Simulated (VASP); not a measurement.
# K (Cmmm) in VASP: reference runs

Reference runs on K: the cell as given and a disturbed copy.

All numbers are computed with VASP 6.6.1; they aren't measurements. Logs are shortened: lines on timing, memory, paths and dates and some standing lists are left out, and cuts for length are marked.

## 1. The crystal as given

Symmetry: Cmmm, No. 65, orthorhombic system. The conventional cell has a = 8.920 Å, b = 13.006 Å, c = 8.659 Å, α = 90.00°, β = 90.00°, γ = 90.00°. K (site symmetry 2) is surrounded by 4 K at 4.28 to 4.46 Å.

This isn't the form of K at room conditions, which is bcc.

## 2. Single point, PBE

INCAR

```
SYSTEM = K
ALGO = Normal
EDIFF = 1E-7
ENCUT = 520
GGA = PE
ISIF = 2
ISMEAR = -1
LASPH = .TRUE.
LCHARG = .TRUE.
LELF = .TRUE.
LREAL = .FALSE.
LVHAR = .TRUE.
LWAVE = .FALSE.
NBANDS = 30
NELM = 100
PREC = Accurate
SIGMA = 0.05
```

KPOINTS

```
k-points
0
G
  4 4 3
  0 0 0
```

POSCAR

```
K
1.0
    4.4597690000     -6.5032270000      0.0000000000
    4.4597690000      6.5032270000      0.0000000000
    0.0000000000      0.0000000000      8.6591200000
K
5
Direct
    0.0000000000      0.5000000000      0.2527090000
    0.5000000000      0.0000000000      0.2527090000
    0.5000000000      0.0000000000      0.7472910000
    0.0000000000      0.5000000000      0.7472910000
    0.0000000000      0.0000000000      0.0000000000
```

Potentials or basis: VASP PAW PBE potentials, release 64 (K_sv).

Started as:

```bash
cat potpaw_PBE.64/K_sv/POTCAR > POTCAR
mpirun -np 1 vasp_std > vasp.out
```

OUTCAR:

```text
SYSTEM = K
   EDIFF = 1E-7
   ENCUT = 520
   GGA = PE
   ISIF = 2
   ISMEAR = -1
   LASPH = .TRUE.
   LREAL = .FALSE.
   NELM = 100
   PREC = Accurate

 ion  position               nearest neighbor table
   1  0.000  0.500  0.253-
   2  0.500  0.000  0.253-
   3  0.500  0.000  0.747-
   4  0.000  0.500  0.747-
   5  0.000  0.000  0.000-

  LATTYP: Found a base centered orthorhombic cell.
 ALAT       =     8.9195380000
 B/A-ratio  =     1.4581981713
 C/A-ratio  =     0.9708036448

  Lattice vectors:

 A1 = (   4.4597690000,  -6.5032270000,   0.0000000000)
 A2 = (   4.4597690000,   6.5032270000,   0.0000000000)
 A3 = (   0.0000000000,   0.0000000000,   8.6591200000)

Analysis of symmetry for initial positions (statically):
=====================================================================
 Subroutine PRICEL returns:
 Original cell was already a primitive cell.

 Routine SETGRP: Setting up the symmetry group for a
 base centered orthorhombic supercell.

 Subroutine GETGRP returns: Found  8 space group operations
 (whereof  8 operations were pure point group operations)
 out of a pool of  8 trial point group operations.

The static configuration has the point symmetry D_2h.

Analysis of symmetry for dynamics (positions and initial velocities):
=====================================================================
 Subroutine PRICEL returns:
 Original cell was already a primitive cell.

 Routine SETGRP: Setting up the symmetry group for a
 base centered orthorhombic supercell.

 Subroutine GETGRP returns: Found  8 space group operations
 (whereof  8 operations were pure point group operations)
 out of a pool of  8 trial point group operations.

The dynamic configuration has the point symmetry D_2h.

 Subroutine INISYM returns: Found  8 space group operations
 (whereof  8 operations are pure point group operations),
 and found     1 'primitive' translations

----------------------------------------------------------------------------------------

                                     Primitive cell

[... 78 lines left out ...]
   ICHARG =      2    charge: 1-file 2-atom 10-const
   ISPIN  =      1    spin polarized calculation?
   LNONCOLLINEAR =      F non collinear calculations
   LSORBIT =      F    spin-orbit coupling
   LASPH  =      T    aspherical Exc in radial PAW
   ENCUT  =  520.0 eV  38.22 Ry    6.18 a.u.  14.66 14.66 16.10*2*pi/ulx,y,z
   NELM   =    100;   NELMIN=  2; NELMDL= -5     # of ELM steps
   EDIFF  = 0.1E-06   stopping-criterion for ELM
   LREAL  =      F    real-space projection
   EDIFFG = 0.1E-05   stopping-criterion for IOM
   NSW    =      0    number of steps for IOM
   IBRION =     -1    ionic relax: 0-MD 1-quasi-New 2-CG
   NFREE  =      0    steps in history (QN), initial steepest desc. (CG)
   ISIF   =      2    stress and relaxation
   ISYM   =      2    0-nonsym 1-usesym 2-fastsym
   POTIM  = 0.5000    time-step for ionic-motion
   TEBEG  =    0.0;   TEEND  =   0.0 temperature during run
   PSTRESS=    0.0 pullay stress
   NELECT =      45.0000    total number of electrons
   NUPDOWN=      -1.0000    fix difference up-down
   EMIN   =  10.00;   EMAX   =-10.00  energy-range for DOS
   EFERMI =   0.00;   METHOD = LEGACY
   ISMEAR =    -1;   SIGMA  =   0.05  broadening in eV -4-tet -1-fermi 0-gaus
   EFERMI_NEDOS =   21; number of points for ismear=-14 and -15
   IALGO  =     38    algorithm
   IMIX   =      4    mixing-type and parameters
     AMIX     =   0.40;   BMIX     =  1.00
     AMIX_MAG =   1.60;   BMIX_MAG =  1.00
  volume/ion in A,a.u.               =     100.46       677.91
  Fermi-wavevector in a.u.,A,eV,Ry     =   0.732539  1.384298  7.301065  0.536613
  Thomas-Fermi vector in A             =   1.825027
   LORBIT       =      0    0 simple, 1 ext, 2 COOP (PROOUT), +10 PAW based schemes
   GGA     = PE    functional components
   LHFCALC =     F    Hartree Fock is set to
   AEXX    =    0.0000 exact exchange contribution
   IVDW    =     0    specifies the selected vdW correction
   LEPSILON=     F    determine dielectric tensor
   LRPA    =     F    only Hartree local field effects (RPA)
 non-spin polarized calculation
  energy-cutoff  :      520.00
  volume of cell :      502.28
 maximum number of plane-waves:     13569
 NGX is ok and might be reduce to    60
   NGX = 29   NGY = 29   NGZ = 33

 number of electron      45.0000000 magnetization

 Free energy of the ion-electron system (eV)
  ---------------------------------------------------
  ext. energy  EPLUGINS =         0.00000000
  ---------------------------------------------------
  free energy    TOTEN  =        -4.40048497 eV

  energy without entropy =       -4.36552069  energy(sigma->0) =       -4.38300283

 E-fermi :  -0.6590     XC(G=0):  -4.8363

 val. band max:       -0.6639771595   @ k =   0.5000   0.0000   0.3333
 cond. band min:      -0.6533655737   @ k =   0.2500   0.2500   0.0000
 fundamental gap:      0.0106115858
 Fermi energy:        -0.6589664347

 k-point     1 :       0.0000    0.0000    0.0000
  band No.  band energies     occupation
      1     -33.0622      2.00000
      2     -33.0595      2.00000
      3     -33.0582      2.00000
      4     -33.0556      2.00000
      5     -33.0197      2.00000
      6     -16.5813      2.00000
[... 451 lines left out ...]
     29       1.3979      0.00000
     30       1.7407      0.00000

------------------------ aborting loop because EDIFF is reached ----------------------------------------

  FORCE on cell =-STRESS in cart. coord.  units (eV):
  Direction    XX          YY          ZZ          XY          YZ          ZX
  --------------------------------------------------------------------------------------
  -------------------------------------------------------------------------------------
  Total       -0.1469489     -0.3767297      0.3588342      0.0000000      0.0000000      0.0000000
  in kB       -0.4687400     -1.2016983      1.1446147      0.0000000      0.0000000      0.0000000
  external PRESSURE =      -0.1752745 kB  Pullay stress =       0.0000000 kB

 VOLUME and BASIS-vectors are now :
 -----------------------------------------------------------------------------
  energy-cutoff  :      520.00
  volume of cell :      502.28
      direct lattice vectors                 reciprocal lattice vectors
     4.459769000 -6.503227000  0.000000000     0.112113430 -0.076884907  0.000000000
     4.459769000  6.503227000  0.000000000     0.112113430  0.076884907  0.000000000
     0.000000000  0.000000000  8.659120000     0.000000000  0.000000000  0.115485176

 POSITION                                       TOTAL-FORCE (eV/Angst)
 -----------------------------------------------------------------------------------
      2.22988      3.25161      2.18824         0.000000      0.000000      0.034393
      2.22988     -3.25161      2.18824        -0.000000     -0.000000      0.034393
      2.22988     -3.25161      6.47088        -0.000000      0.000000     -0.034393
      2.22988      3.25161      6.47088        -0.000000     -0.000000     -0.034393
      0.00000      0.00000      0.00000        -0.000000      0.000000      0.000000
 -----------------------------------------------------------------------------------
    total drift:                                0.000000     -0.000000      0.000000

  FREE ENERGIE OF THE ION-ELECTRON SYSTEM (eV)
  ---------------------------------------------------
  free  energy   TOTEN  =        -4.4004849711 eV

  energy  without entropy=       -4.3655206906  energy(sigma->0) =       -4.38300283
```

stdout:

```text
POSCAR found type information on POSCAR K
 POSCAR found :  1 types and       5 ions
 scaLAPACK will be used
 LDA part: xc-table for (Slater+PW92), standard interpolation
 POSCAR, INCAR and KPOINTS ok, starting setup
 FFT: planning ... GRIDC
 FFT: planning ... GRID_SOFT
 FFT: planning ... GRID
 WAVECAR not read
 entering main loop
```

Run time: 2.1 min. Hardware: 1 thread of Intel Xeon 6975P-C (Granite Rapids), shared host; peak memory 0.59 GiB.

Results:

* Free energy: -4.4005 eV
* Pressure: 0.0 GPa
* Largest force: 0.034 eV/Å
* Band gap on the k mesh: none (metal or under the smearing width)

Forces in eV/Å, atoms in the order of the input:
```
K    0.000  0.000  0.034
K    0.000  0.000  0.034
K    0.000  0.000 -0.034
K    0.000  0.000 -0.034
K    0.000  0.000  0.000
```

## 3. Single point, PBE (atoms moved at random, drawn with an rms of 0.05 Å)

INCAR

```
  ALGO = Normal
  EDIFF = 1E-7
  ENCUT = 520
  GGA = PE
  ISIF = 2
  ISMEAR = -1
  LASPH = T
  LCHARG = T
  LELF = T
  LREAL = F
  LVHAR = T
  LWAVE = F
  NBANDS = 30
  NELM = 60
  PREC = Accurate
  SIGMA = 0.05
```

KPOINTS

```
k-points
0
Gamma
  4 4 3
```

POSCAR

```
K
1.0
    4.4597690000     -6.5032270000      0.0000000000
    4.4597690000      6.5032270000      0.0000000000
    0.0000000000      0.0000000000      8.6591200000
K
5
Direct
    0.0035830000      0.4938690000      0.2489140000
    0.5001900000     -0.0001470000      0.2558050000
    0.5085680000     -0.0001600000      0.7421650000
    0.0032290000      0.5050640000      0.7439430000
   -0.0031640000     -0.0034280000     -0.0057070000
```

Potentials or basis: VASP PAW PBE potentials, release 64 (K_sv).

Started as:

```bash
cat potpaw_PBE.64/K_sv/POTCAR > POTCAR
mpirun -np 1 vasp_std > vasp.out
```

OUTCAR:

```text
EDIFF = 1E-7
   ENCUT = 520
   GGA = PE
   ISIF = 2
   ISMEAR = -1
   LASPH = T
   LREAL = F
   NELM = 60
   PREC = Accurate

 ion  position               nearest neighbor table
   1  0.004  0.494  0.249-
   2  0.500  1.000  0.256-
   3  0.509  1.000  0.742-
   4  0.003  0.505  0.744-
   5  0.997  0.997  0.994-

  LATTYP: Found a base centered orthorhombic cell.
 ALAT       =     8.9195380000
 B/A-ratio  =     1.4581981713
 C/A-ratio  =     0.9708036448

  Lattice vectors:

 A1 = (   4.4597690000,  -6.5032270000,   0.0000000000)
 A2 = (   4.4597690000,   6.5032270000,   0.0000000000)
 A3 = (   0.0000000000,   0.0000000000,   8.6591200000)

Analysis of symmetry for initial positions (statically):
=====================================================================
 Subroutine PRICEL returns:
 Original cell was already a primitive cell.

 Routine SETGRP: Setting up the symmetry group for a
 base centered orthorhombic supercell.

 Subroutine GETGRP returns: Found  1 space group operations
 (whereof  1 operations were pure point group operations)
 out of a pool of  8 trial point group operations.

The static configuration has the point symmetry C_1 .

Analysis of symmetry for dynamics (positions and initial velocities):
=====================================================================
 Subroutine PRICEL returns:
 Original cell was already a primitive cell.

 Routine SETGRP: Setting up the symmetry group for a
 base centered orthorhombic supercell.

 Subroutine GETGRP returns: Found  1 space group operations
 (whereof  1 operations were pure point group operations)
[... 121 lines left out ...]
   EMIN   =  10.00;   EMAX   =-10.00  energy-range for DOS
   EFERMI =   0.00;   METHOD = LEGACY
   ISMEAR =    -1;   SIGMA  =   0.05  broadening in eV -4-tet -1-fermi 0-gaus
   EFERMI_NEDOS =   21; number of points for ismear=-14 and -15
   IALGO  =     38    algorithm
   IMIX   =      4    mixing-type and parameters
     AMIX     =   0.40;   BMIX     =  1.00
     AMIX_MAG =   1.60;   BMIX_MAG =  1.00
  volume/ion in A,a.u.               =     100.46       677.91
  Fermi-wavevector in a.u.,A,eV,Ry     =   0.732539  1.384298  7.301065  0.536613
  Thomas-Fermi vector in A             =   1.825027
   LORBIT       =      0    0 simple, 1 ext, 2 COOP (PROOUT), +10 PAW based schemes
   GGA     = PE    functional components
   LHFCALC =     F    Hartree Fock is set to
   AEXX    =    0.0000 exact exchange contribution
   IVDW    =     0    specifies the selected vdW correction
   LEPSILON=     F    determine dielectric tensor
   LRPA    =     F    only Hartree local field effects (RPA)
 non-spin polarized calculation
  energy-cutoff  :      520.00
  volume of cell :      502.28
 maximum number of plane-waves:     13569
 NGX is ok and might be reduce to    60
   NGX = 29   NGY = 29   NGZ = 33

 number of electron      45.0000003 magnetization

 Free energy of the ion-electron system (eV)
  ---------------------------------------------------
  ext. energy  EPLUGINS =         0.00000000
  ---------------------------------------------------
  free energy    TOTEN  =        -4.40049689 eV

  energy without entropy =       -4.36586352  energy(sigma->0) =       -4.38318020

 E-fermi :  -0.6579     XC(G=0):  -4.8373

 val. band max:       -0.6652419746   @ k =   0.0000   0.5000  -0.3333
 cond. band min:      -0.6522073269   @ k =   0.2500   0.2500   0.0000
 fundamental gap:      0.0130346476
 Fermi energy:        -0.6579451302

 k-point     1 :       0.0000    0.0000    0.0000
  band No.  band energies     occupation
      1     -33.0643      2.00000
      2     -33.0602      2.00000
      3     -33.0600      2.00000
      4     -33.0561      2.00000
      5     -33.0220      2.00000
      6     -16.5841      2.00000
[... 781 lines left out ...]
     29       1.1082      0.00000
     30       1.2966      0.00000

 [... further k-points ...]

------------------------ aborting loop because EDIFF is reached ----------------------------------------

  FORCE on cell =-STRESS in cart. coord.  units (eV):
  Direction    XX          YY          ZZ          XY          YZ          ZX
  --------------------------------------------------------------------------------------
  -------------------------------------------------------------------------------------
  Total       -0.1595286     -0.4017335      0.3615914      0.0235197      0.0108430      0.0609614
  in kB       -0.5088667     -1.2814556      1.1534100      0.0750234      0.0345871      0.1944556
  external PRESSURE =      -0.2123041 kB  Pullay stress =       0.0000000 kB

 VOLUME and BASIS-vectors are now :
 -----------------------------------------------------------------------------
  energy-cutoff  :      520.00
  volume of cell :      502.28
      direct lattice vectors                 reciprocal lattice vectors
     4.459769000 -6.503227000  0.000000000     0.112113430 -0.076884907  0.000000000
     4.459769000  6.503227000  0.000000000     0.112113430  0.076884907  0.000000000
     0.000000000  0.000000000  8.659120000     0.000000000  0.000000000  0.115485176

 POSITION                                       TOTAL-FORCE (eV/Angst)
 -----------------------------------------------------------------------------------
      2.21852      3.18844      2.15538         0.007829      0.002560      0.034846
      6.68985      3.24942      2.21505        -0.008406      0.008278     -0.001979
      6.72715      3.19485      6.42650        -0.008533      0.013780     -0.001072
      2.26687      3.26355      6.44189        -0.003579     -0.006300     -0.039624
      8.89014     -0.00172      8.60970         0.012688     -0.018317      0.007828
 -----------------------------------------------------------------------------------
    total drift:                               -0.000059      0.000027      0.000101

  FREE ENERGIE OF THE ION-ELECTRON SYSTEM (eV)
  ---------------------------------------------------
  free  energy   TOTEN  =        -4.4004968891 eV

  energy  without entropy=       -4.3658635181  energy(sigma->0) =       -4.38318020
```

stdout:

```text
POSCAR found type information on POSCAR K
 POSCAR found :  1 types and       5 ions
 scaLAPACK will be used
 LDA part: xc-table for (Slater+PW92), standard interpolation
 POSCAR, INCAR and KPOINTS ok, starting setup
 FFT: planning ... GRIDC
 FFT: planning ... GRID_SOFT
 FFT: planning ... GRID
 WAVECAR not read
 entering main loop
```

It took 3.4 min on 1 thread of Intel Xeon 6975P-C (Granite Rapids), shared host; peak memory 0.67 GiB.

What came out:

| Property | Result |
| --- | --- |
| Free energy | -4.4005 eV |
| Pressure | 0.0 GPa |
| Largest force | 0.040 eV/Å |
| Band gap on the k mesh | none (metal or under the smearing width) |

Forces on the atoms (eV/Å):
```
K    0.008  0.003  0.035
K   -0.008  0.008 -0.002
K   -0.009  0.014 -0.001
K   -0.004 -0.006 -0.040
K    0.013 -0.018  0.008
```
